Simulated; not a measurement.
Input, command and steps of a relaxation.

```yaml
crystal:
  lattice:
    - [5.3237934858, -5.0980965104, -5.1279674341]
    - [-5.3237934858, -5.0980965104, 5.1279674341]
    - [-5.3237934858, 5.0980965104, -5.1279674341]
  atoms:
    - { symbol: Zr, position: [0.2634897033, 0.1160567224, 0.1146082049] }
    - { symbol: Zr, position: [0.7115835072, 0.0771295706, 0.5844597043] }
    - { symbol: Zr, position: [0.7516199103, 0.6182775293, 0.1064360583] }
    - { symbol: Zr, position: [0.2307892125, 0.6054095729, 0.6047969953] }
    - { symbol: Zr, position: [0.4814860291, 0.0898373049, 0.8570943305] }
    - { symbol: Zr, position: [0.9969178388, 0.1073641203, 0.3746532127] }
    - { symbol: Zr, position: [0.9892234901, 0.6057208789, 0.8613654028] }
    - { symbol: Zr, position: [0.5022943455, 0.586892149, 0.3364529413] }
    - { symbol: Zr, position: [0.7603782204, 0.8962728663, 0.9114536286] }
    - { symbol: Zr, position: [0.2326737123, 0.8831214195, 0.3886650448] }
    - { symbol: Zr, position: [0.2347257262, 0.3745444341, 0.8860595898] }
    - { symbol: Zr, position: [0.7437251882, 0.3729587719, 0.3987177754] }
    - { symbol: Zr, position: [0.506962144, 0.8957490713, 0.1329590908] }
    - { symbol: Zr, position: [0.0087055997, 0.8980102152, 0.6443935638] }
    - { symbol: Zr, position: [-0.0419780229, 0.3603350502, 0.0966636394] }
    - { symbol: Zr, position: [0.5062555817, 0.3831353008, 0.6417934469] }
    - { symbol: O, position: [0.5211563346, 0.1546570519, 0.1328055195] }
    - { symbol: O, position: [0.0100437774, 0.154498114, 0.6399064532] }
    - { symbol: O, position: [0.0071167425, 0.6524828947, 0.1361525432] }
    - { symbol: O, position: [0.5173469577, 0.7026616681, 0.6206128842] }
    - { symbol: O, position: [0.2300370925, 0.8485938995, 0.005558934] }
    - { symbol: O, position: [0.7401672042, 0.8474588599, 0.5030691479] }
    - { symbol: O, position: [0.712099771, 0.3498995299, 0.0031249408] }
    - { symbol: O, position: [0.2445713731, 0.3615490369, 0.5259435796] }
    - { symbol: O, position: [0.7367192917, 0.0930375941, 0.8317169451] }
    - { symbol: O, position: [0.1720942854, 0.0435350542, 0.2756107243] }
    - { symbol: O, position: [0.1620158484, 0.5349136379, 0.7650785506] }
    - { symbol: O, position: [0.6776112639, 0.531270209, 0.2674569636] }
    - { symbol: O, position: [0.4883018395, 0.8680984408, 0.8826495219] }
    - { symbol: O, position: [0.9894733849, 0.8772462431, 0.3924540628] }
    - { symbol: O, position: [1.0135225098, 0.4018915874, 0.9095391389] }
    - { symbol: O, position: [0.4930282492, 0.3710382859, 0.3945658676] }
    - { symbol: O, position: [0.4627756658, 0.9750718525, 0.3519214794] }
    - { symbol: O, position: [0.9875082739, 0.9582583809, 0.8857792526] }
    - { symbol: O, position: [0.9780382805, 0.4558012701, 0.369079546] }
    - { symbol: O, position: [0.4767396253, 0.4631351774, 0.8745084133] }
    - { symbol: O, position: [0.7387894432, 0.8512881683, 0.1207301876] }
    - { symbol: O, position: [0.2193443885, 0.8428967388, 0.6159588583] }
    - { symbol: O, position: [0.2401655383, 0.3421750598, 0.1132325109] }
    - { symbol: O, position: [0.7368329434, 0.3395635966, 0.6229814707] }
    - { symbol: O, position: [0.9314357284, 0.1491338399, 0.1466060051] }
    - { symbol: O, position: [0.4291987994, 0.1418232928, 0.6334763721] }
    - { symbol: O, position: [0.4278774737, 0.6491187452, 0.1284175361] }
    - { symbol: O, position: [0.9139431649, 0.6408536849, 0.6246381927] }
    - { symbol: O, position: [0.7640863982, 0.1266569883, 0.3629397003] }
    - { symbol: O, position: [0.2687186278, 0.1320519502, 0.8616279885] }
    - { symbol: O, position: [0.2890162342, 0.6565268932, 0.3751995329] }
    - { symbol: O, position: [0.7533688834, 0.6315539084, 0.8495265488] }
    - { symbol: C, position: [0.4608278316, 0.7929433677, 0.5302167453] }
  host:
    lattice:
      - [5.3237934858, 0.0, 0.0]
      - [0.0, 5.0980965104, 0.0]
      - [0.0, 0.0, 5.1279674341]
    atoms:
      - { symbol: Zr, position: [0.0306040056, 0.7342355001, 0.7499000157] }
      - { symbol: Zr, position: [0.5306040056, 0.2657644999, 0.7499000157] }
      - { symbol: Zr, position: [0.9693959944, 0.2657644999, 0.2499000157] }
      - { symbol: Zr, position: [0.4693959944, 0.7342355001, 0.2499000157] }
      - { symbol: O, position: [0.2260007941, 0.4653950618, 0.5014944517] }
      - { symbol: O, position: [0.3644645854, 0.9349556128, 0.6046065226] }
      - { symbol: O, position: [0.8644645854, 0.0650443872, 0.6046065226] }
      - { symbol: O, position: [0.7260007941, 0.5346049382, 0.5014944517] }
      - { symbol: O, position: [0.1355354146, 0.9349556128, 0.1046065226] }
      - { symbol: O, position: [0.7739992059, 0.5346049382, 0.0014944517] }
      - { symbol: O, position: [0.6355354146, 0.0650443872, 0.1046065226] }
      - { symbol: O, position: [0.2739992059, 0.4653950618, 0.0014944517] }
total_charge: 2
basis:
  ecutwfc: 420
  xc_grid: 2
kpoints:
  mp_grid: { grid: [2, 2, 2], shift: [0.5, 0.5, 0.5] }
hamiltonian:
  xc: pbe
scf:
  occupations: { method: gaussian, width: 0.01 }
output:
  forces: true
  stress: false
  eigenvalues: true
  charged_corrections:
    defect_position: [0.52083333, 0.8125, 0.54166667]
    epsilon: [[24.1194, 0.0, 0.0], [0.0, 32.312, 0.0], [0.0, 0.0, 30.5093]]
  write_density: true
  write_potential: true
  elf: true
  volumetric_format: npy
relax:
  adjacent_minimum: "off"
  f_tol: 0.025
  max_steps: 45
```

```bash
dft run input.yaml --threads 4 --pin off --max-ram 10240MiB --backend cpu --events-out ev --progress --plain --runs-dir out
```

All numbers below come from DFT PBE, scalar-relativistic, plane waves, PAW.

The cell holds a point defect: C interstitial, charge +2.

Of 14 frames 4 are shown, positions in Å and forces in eV/Å; the SCF threshold varies from step to step.

```xyz
49
Lattice="5.3238 -5.0981 -5.1280 -5.3238 -5.0981 5.1280 -5.3238 5.0981 -5.1280" Properties=species:S:1:pos:R:3:forces:R:3 pbc="T T T" step=1 free_energy_over_end_meV_per_atom=17.08
Zr    0.1748   -1.3507   -1.3437    0.1703    0.0835   -0.0214
Zr    0.2662   -1.0413   -6.2505   -0.7534   -1.4565    0.0896
Zr    0.1432   -6.4412   -1.2296    0.1207   -0.0685    0.1504
Zr   -5.2142   -1.1797   -1.1803   -0.3941    1.8628   -0.2840
Zr   -2.4779    1.4569   -6.4035   -0.8678   -0.1573   -0.1844
Zr    2.7412   -3.7197   -6.4828   -0.0047   -0.0515    0.1288
Zr   -2.5440   -3.7399   -6.3836   -0.0428   -0.0060   -0.0182
Zr   -2.2416   -3.8375   -1.2915    3.1079   -0.1747   -0.4092
Zr   -5.5759   -3.7991   -3.9770   -0.4521   -0.1948   -0.7761
Zr   -5.5320   -3.7070    1.3424   -0.6118   -0.2865    1.5997
Zr   -5.4616    1.4111   -3.8267    0.1248   -0.0336    0.0973
Zr   -0.1488   -3.6603   -3.9459    0.0700    0.0610   -0.0621
Zr   -2.7777   -6.4733    1.3119    0.0618   -0.2316    0.1795
Zr   -8.1651   -1.3373    1.2559   -0.1614   -0.1817   -0.4464
Zr   -2.6564   -1.1302    1.5674    0.1523    0.2371    0.3026
Zr   -2.7613   -1.2623   -3.9225   -0.0151    0.1622   -0.2630
O     1.2441   -2.7683   -2.5604   -0.0055    0.0210   -0.0066
O    -4.1758    2.4235   -2.5407    0.0242    0.2032    0.0680
O    -4.1606   -2.6686    2.6112   -0.0930   -0.0826   -0.2896
O    -4.2906   -3.0558   -2.2322   -0.4020   -1.1508    2.1146
O    -3.3227   -5.4706    3.1434   -0.0193   -0.0360   -0.0568
O    -3.2494   -5.5292   -2.0295   -0.5256    1.1089    1.0623
O     1.9116   -5.3982   -1.8734    0.0620    0.0644   -0.0221
O    -3.4228   -0.4087   -2.0972   -0.1437   -0.2676    0.0474
O    -1.0011    0.0100   -7.5658    0.2957    0.1441    0.3039
O    -0.7829    0.3058   -2.0726    0.0409    0.1090   -0.2484
O    -6.0584    0.3474   -2.0111    0.1396   -0.2729    0.1414
O    -0.6448   -4.7995   -2.1219   -0.3886    0.2450    0.1380
O    -6.7210   -2.4152   -2.5786    0.3478   -0.0677    0.1446
O    -1.4919   -7.5159   -2.5880   -0.0193    0.1145   -0.1478
O    -1.5860   -2.5790   -7.8005    0.0044    0.0278   -0.0514
O    -1.4511   -2.3936   -2.6489   -0.2332   -0.2384    0.2136
O    -4.6009   -5.5362    0.8224   -0.0341    0.2811   -0.4088
O    -4.5600   -5.4039   -4.6922    0.0578    0.0071    0.1774
O     0.8154   -5.4282   -4.5706   -0.0033   -0.3890   -0.1853
O    -4.5833   -0.3332   -4.5542    0.0072   -0.0164    0.0422
O    -1.2417   -7.4909   -0.0422   -0.0095   -0.0100    0.0311
O    -6.5989   -2.2752    0.0389    0.7379   -0.5164   -0.3689
O    -1.1459   -2.3916   -0.0576   -0.4129   -0.2030   -0.1423
O    -1.2016   -2.3116   -5.2318    0.1268    0.1150   -0.0312
O     3.3843   -4.7614   -4.7634    0.0683    0.0022    0.0387
O    -1.8426    0.3184   -4.7221    0.3368    0.2299   -0.1555
O    -1.8615   -4.8359    0.4760   -0.1719    0.2673   -0.3453
O    -1.8716   -4.7420   -4.6035   -0.0384   -0.1600    0.1231
O     1.4613   -2.6908   -5.1299   -0.0477    0.1164   -0.0290
O    -3.8595    2.3495   -5.1192    0.1082    0.0847    0.0349
O    -3.9540   -2.9077   -0.0394   -0.8457   -1.6476   -1.6977
O    -3.8742   -2.7295   -4.9810   -0.0260   -0.0299    0.1663
C    -4.5909   -3.6888   -1.0159    0.5576    2.3837   -0.7432
49
Lattice="5.3238 -5.0981 -5.1280 -5.3238 -5.0981 5.1280 -5.3238 5.0981 -5.1280" Properties=species:S:1:pos:R:3:forces:R:3 pbc="T T T" step=5 free_energy_over_end_meV_per_atom=0.41
Zr    0.2004   -1.3334   -1.3263    0.0278    0.0176   -0.0245
Zr    0.1692   -1.1218   -6.2838    0.0181    0.0147   -0.0263
Zr    0.1654   -6.4702   -1.2187    0.0524    0.0059   -0.0732
Zr   -5.2473   -1.1116   -1.1641    0.0097   -0.0466   -0.0013
Zr   -2.4883    1.4715   -6.4028   -0.0198    0.0226   -0.0206
Zr    2.7363   -3.7210   -6.4772   -0.0634    0.0106   -0.0444
Zr   -2.5548   -3.7280   -6.3876    0.0450   -0.0101   -0.0336
Zr   -2.1085   -3.8436   -1.2859   -0.0226   -0.0044   -0.0283
Zr   -5.6050   -3.7938   -3.9935   -0.0946   -0.0412   -0.0631
Zr   -5.5321   -3.7521    1.3711    0.0009   -0.0512   -0.0425
Zr   -5.4396    1.4236   -3.8121    0.0334   -0.0480    0.0358
Zr   -0.1301   -3.6666   -3.9445    0.0032    0.0825   -0.0003
Zr   -2.7955   -6.4655    1.2820   -0.0549   -0.0104    0.0147
Zr   -8.1491   -1.3169    1.2911    0.0113   -0.0291   -0.0073
Zr   -2.6391   -1.0987    1.5951   -0.0634   -0.0702    0.0260
Zr   -2.7690   -1.2524   -3.9174    0.0079   -0.0197    0.0160
O     1.2431   -2.7652   -2.5460   -0.0170    0.0109   -0.0048
O    -4.1711    2.4834   -2.5256    0.0091    0.0152   -0.0094
O    -4.1415   -2.6692    2.5734    0.0106    0.0282    0.0046
O    -4.3513   -3.0811   -2.2385    0.1095    0.1192    0.0957
O    -3.3358   -5.4434    3.1111   -0.0053   -0.0019   -0.0052
O    -3.3173   -5.4201   -1.9247    0.0256   -0.0292    0.0129
O     1.9024   -5.3920   -1.8519   -0.0060   -0.0037   -0.0049
O    -3.4468   -0.4140   -2.0927    0.0247    0.0392   -0.0269
O    -1.0445    0.0231   -7.5949    0.0701    0.0961    0.0566
O    -0.7915    0.3041   -2.0703   -0.0020   -0.0227    0.0183
O    -6.0562    0.4056   -1.9943   -0.0107    0.0151   -0.0172
O    -0.6230   -4.8360   -2.1538   -0.0045   -0.0214    0.0196
O    -6.7370   -2.3859   -2.5844    0.0013   -0.0366   -0.0219
O    -1.5011   -7.5075   -2.5827    0.0123    0.0127   -0.0021
O    -1.5427   -2.5300   -7.7591    0.0203    0.0309    0.0565
O    -1.4311   -2.3939   -2.6404   -0.0108   -0.0192    0.0068
O    -4.6200   -5.5604    0.7702    0.0221    0.0042    0.0510
O    -4.5396   -5.3874   -4.6765   -0.0190    0.0366    0.0286
O     0.8285   -5.4652   -4.5603    0.0382   -0.0183    0.0194
O    -4.5729   -0.3209   -4.5519   -0.0072    0.0063   -0.0144
O    -1.2657   -7.4842   -0.0554    0.0061   -0.0211    0.0418
O    -6.5373   -2.3288    0.0319    0.0019   -0.0069   -0.0273
O    -1.1263   -2.3942   -0.0420   -0.0099   -0.0043   -0.0076
O    -1.2268   -2.3352   -5.2051   -0.0275   -0.0030    0.0622
O     3.3841   -4.7725   -4.7917    0.0657    0.0275    0.0042
O    -1.8382    0.3027   -4.7315    0.0063    0.0165   -0.0244
O    -1.8142   -4.8274    0.5006   -0.0305    0.0348   -0.0027
O    -1.8484   -4.7746   -4.6220   -0.0078   -0.0257   -0.0107
O     1.4338   -2.7310   -5.1308    0.0182   -0.0045    0.0252
O    -3.8278    2.3861   -5.0949    0.0162    0.0019    0.0171
O    -3.9519   -3.0765   -0.1213    0.0859    0.0380    0.0397
O    -3.8878   -2.7207   -4.9955   -0.0225   -0.0301    0.0441
C    -4.6171   -3.6937   -1.0867   -0.2548   -0.1078   -0.1520
49
Lattice="5.3238 -5.0981 -5.1280 -5.3238 -5.0981 5.1280 -5.3238 5.0981 -5.1280" Properties=species:S:1:pos:R:3:forces:R:3 pbc="T T T" step=10 free_energy_over_end_meV_per_atom=0.03
Zr    0.1930   -1.3223   -1.3045   -0.0218    0.0125   -0.0004
Zr    0.1480   -1.1495   -6.3168    0.0176   -0.0355   -0.0127
Zr    0.1869   -6.4939   -1.2588   -0.0215    0.0150    0.0013
Zr   -5.2436   -1.1054   -1.1373    0.0112    0.0208   -0.0254
Zr   -2.4986    1.4715   -6.4130    0.0219   -0.0154   -0.0130
Zr    2.7431   -3.7081   -6.4873    0.0101   -0.0025   -0.0116
Zr   -2.5333   -3.7284   -6.3904   -0.0047   -0.0117    0.0011
Zr   -2.1202   -3.8542   -1.2638   -0.0002    0.0216   -0.0191
Zr   -5.6184   -3.7745   -4.0052   -0.0111   -0.0035    0.0203
Zr   -5.5258   -3.7741    1.3442   -0.0286    0.0095    0.0306
Zr   -5.4272    1.4043   -3.8079   -0.0060   -0.0102   -0.0100
Zr   -0.1309   -3.6601   -3.9207   -0.0139   -0.0012   -0.0025
Zr   -2.8139   -6.4621    1.2805    0.0174   -0.0067   -0.0006
Zr   -8.1438   -1.3207    1.2852    0.0000   -0.0019    0.0168
Zr   -2.6099   -1.1104    1.5861    0.0054    0.0029   -0.0039
Zr   -2.7767   -1.2550   -3.9124   -0.0082   -0.0120    0.0222
O     1.2262   -2.7521   -2.5348   -0.0005    0.0051    0.0027
O    -4.1457    2.4753   -2.5294   -0.0003    0.0042   -0.0043
O    -4.0961   -2.6837    2.5418    0.0060    0.0027   -0.0030
O    -4.3589   -3.0664   -2.2472   -0.0026    0.0076   -0.0512
O    -3.3466   -5.4386    3.1183    0.0025   -0.0144   -0.0029
O    -3.3193   -5.4285   -1.9123   -0.0448   -0.0024    0.0006
O     1.9015   -5.3933   -1.8727    0.0032   -0.0006   -0.0014
O    -3.4537   -0.3963   -2.1007   -0.0014    0.0184    0.0062
O    -1.0486    0.0511   -7.5983    0.0123   -0.0122   -0.0108
O    -0.7846    0.3089   -2.0769   -0.0124   -0.0184    0.0284
O    -6.0592    0.3980   -2.0034    0.0041    0.0081   -0.0008
O    -0.6302   -4.8388   -2.1322    0.0131   -0.0029   -0.0097
O    -6.7562   -2.3950   -2.6029   -0.0107    0.0055    0.0006
O    -1.4721   -7.5002   -2.5953    0.0086    0.0048   -0.0224
O    -1.4677   -2.4726   -7.6846    0.0054   -0.0153   -0.0079
O    -1.4505   -2.3987   -2.6121    0.0110   -0.0120   -0.0045
O    -4.6349   -5.5726    0.7529    0.0061   -0.0116   -0.0005
O    -4.5388   -5.3862   -4.6553   -0.0122    0.0123    0.0107
O     0.8380   -5.4713   -4.5447    0.0112   -0.0085    0.0033
O    -4.5810   -0.3271   -4.5730    0.0055    0.0065    0.0029
O    -1.2731   -7.4616   -0.0689    0.0116   -0.0178    0.0033
O    -6.5400   -2.3415    0.0141   -0.0127    0.0274    0.0129
O    -1.1375   -2.3909   -0.0082   -0.0002    0.0010    0.0173
O    -1.2321   -2.3352   -5.1623   -0.0010   -0.0006    0.0003
O     3.3942   -4.7750   -4.8071    0.0096    0.0049   -0.0145
O    -1.8530    0.3044   -4.7317   -0.0141   -0.0139    0.0006
O    -1.8431   -4.7976    0.5464    0.0062    0.0100    0.0077
O    -1.8289   -4.7936   -4.6364    0.0005    0.0107   -0.0025
O     1.4279   -2.7509   -5.1269   -0.0059    0.0066    0.0114
O    -3.8313    2.3871   -5.0914    0.0150   -0.0031   -0.0027
O    -3.9645   -3.0790   -0.1371    0.0095   -0.0107    0.0294
O    -3.8897   -2.7294   -5.0072   -0.0061   -0.0030   -0.0073
C    -4.6394   -3.6925   -1.1103    0.0160    0.0301    0.0152
49
Lattice="5.3238 -5.0981 -5.1280 -5.3238 -5.0981 5.1280 -5.3238 5.0981 -5.1280" Properties=species:S:1:pos:R:3:forces:R:3 pbc="T T T" step=14 free_energy_over_end_meV_per_atom=0.00
Zr    0.1924   -1.3234   -1.3033   -0.0040   -0.0007    0.0019
Zr    0.1507   -1.1695   -6.3250    0.0047   -0.0034   -0.0049
Zr    0.1867   -6.4956   -1.2611   -0.0004    0.0000   -0.0005
Zr   -5.2454   -1.0954   -1.1329   -0.0060   -0.0013    0.0002
Zr   -2.4939    1.4682   -6.4121   -0.0026   -0.0031   -0.0006
Zr    2.7499   -3.7091   -6.4886    0.0002   -0.0004   -0.0015
Zr   -2.5361   -3.7289   -6.3915   -0.0012    0.0013   -0.0008
Zr   -2.1253   -3.8562   -1.2666   -0.0059    0.0061    0.0000
Zr   -5.6164   -3.7747   -4.0000    0.0019    0.0022   -0.0054
Zr   -5.5272   -3.7770    1.3387    0.0019   -0.0003   -0.0001
Zr   -5.4276    1.4010   -3.8134    0.0007    0.0000   -0.0005
Zr   -0.1318   -3.6590   -3.9185   -0.0013    0.0016    0.0040
Zr   -2.8145   -6.4639    1.2800   -0.0021    0.0015   -0.0001
Zr   -8.1439   -1.3209    1.2835    0.0048    0.0002    0.0042
Zr   -2.6066   -1.1116    1.5846   -0.0058   -0.0032   -0.0003
Zr   -2.7802   -1.2569   -3.9076    0.0007   -0.0002    0.0005
O     1.2262   -2.7526   -2.5347    0.0017    0.0012   -0.0003
O    -4.1421    2.4712   -2.5322   -0.0041    0.0004    0.0005
O    -4.0944   -2.6868    2.5426    0.0026    0.0037    0.0031
O    -4.3557   -3.0554   -2.2431    0.0057   -0.0038    0.0070
O    -3.3468   -5.4407    3.1167    0.0014   -0.0017   -0.0028
O    -3.3300   -5.4240   -1.9193   -0.0008   -0.0031    0.0013
O     1.9038   -5.3951   -1.8732    0.0022    0.0016    0.0010
O    -3.4560   -0.3919   -2.0979    0.0001   -0.0018   -0.0017
O    -1.0427    0.0464   -7.5969    0.0000    0.0025    0.0039
O    -0.7851    0.3054   -2.0787   -0.0001   -0.0005    0.0016
O    -6.0618    0.4005   -2.0076    0.0028   -0.0015   -0.0002
O    -0.6317   -4.8395   -2.1321    0.0025   -0.0025   -0.0021
O    -6.7576   -2.3977   -2.6033   -0.0003    0.0010   -0.0006
O    -1.4681   -7.4989   -2.5964   -0.0051    0.0016    0.0017
O    -1.4629   -2.4725   -7.6832   -0.0006    0.0008    0.0016
O    -1.4511   -2.4010   -2.6111    0.0008   -0.0006   -0.0025
O    -4.6344   -5.5751    0.7446    0.0013   -0.0031   -0.0001
O    -4.5385   -5.3867   -4.6554   -0.0003    0.0013    0.0000
O     0.8406   -5.4684   -4.5409    0.0015    0.0009    0.0006
O    -4.5829   -0.3302   -4.5728   -0.0006    0.0009   -0.0011
O    -1.2709   -7.4647   -0.0684    0.0001    0.0004    0.0015
O    -6.5435   -2.3334    0.0166    0.0001    0.0003   -0.0009
O    -1.1384   -2.3921   -0.0074    0.0007   -0.0008   -0.0009
O    -1.2341   -2.3348   -5.1610   -0.0013    0.0024    0.0005
O     3.3989   -4.7765   -4.8079    0.0021    0.0001    0.0019
O    -1.8624    0.3080   -4.7216   -0.0001    0.0023   -0.0027
O    -1.8444   -4.7983    0.5442   -0.0014   -0.0010   -0.0013
O    -1.8272   -4.7929   -4.6391    0.0015   -0.0022   -0.0035
O     1.4277   -2.7537   -5.1289    0.0010   -0.0006   -0.0009
O    -3.8305    2.3855   -5.0933    0.0006    0.0005   -0.0002
O    -3.9581   -3.0674   -0.1300    0.0020    0.0006   -0.0032
O    -3.8905   -2.7312   -5.0063   -0.0006   -0.0003    0.0031
C    -4.6460   -3.6692   -1.1001   -0.0008    0.0009   -0.0003
```

It took 5.7 min on 4 threads of Intel(R) Xeon(R) Platinum 8375C CPU @ 2.90GHz (Ice Lake), on a shared host, peak memory 2.8 GiB.